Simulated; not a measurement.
**CdS (Hawleyite): the effect of target pressure**

The system is CdS (Hawleyite).

```
CELL_PARAMETERS angstrom
0.00000 2.91650 2.91650
2.91650 0.00000 2.91650
2.91650 2.91650 0.00000
ATOMIC_POSITIONS crystal
Cd 0.00000 0.00000 0.00000
S 0.75000 0.75000 0.75000
```

Alike in all runs:

* Program: an electronic-structure code
* Task: relaxation of cell and atoms
* Functional: PBEsol
* Potentials or basis: all-electron LAPW, scalar-relativistic
* Basis error allowed: 0.001 eV/atom
* k mesh: 8 × 8 × 8
* Occupations: fermi-dirac, width 0.05 eV
* Spin: no spin polarisation

Each run relaxes the cell or the atoms first.

```csv
target pressure,relaxed volume (Å³/atom),gap on the mesh (eV)
0 GPa,?,?
5 GPa,23.05,1.15
10 GPa,21.86,1.24
20 GPa,20.15,1.38
30 GPa,18.94,1.46
```

Task: What does the run with target pressure 0 GPa give?

Result: Relaxed volume 24.71 Å³/atom; gap on the mesh 1.01 eV.

Worked out: In Murnaghan's law V^(-B') rises as a straight line in P. The other rows fit best with B' = 3.9, V0 = 24.65 Å³/atom and B0 = 65 GPa, which gives 24.65 Å³/atom at 0 GPa, against the run's 24.71. A parabola through the other rows of the gap on the mesh, of slope 0.0226 eV per GPa there, extrapolates to 1.04 eV, against the run's 1.01.

Caveats: the volume moved by over 15 % (some runs).

A k mesh can miss the band edges.

Run times: 5 timed runs behind this (PBEsol cell relaxation; inputs of 2 atoms) needed 9.4 to 22 s of wall time each (median 16 s), on one thread of Intel Xeon 6975P-C (Granite Rapids). Launch command: `dft run input.yaml --threads 1 --pin off --max-ram 3072MiB --backend cpu --events-out ev --progress --plain --runs-dir out`. The hosts were shared, and the program was a development build.
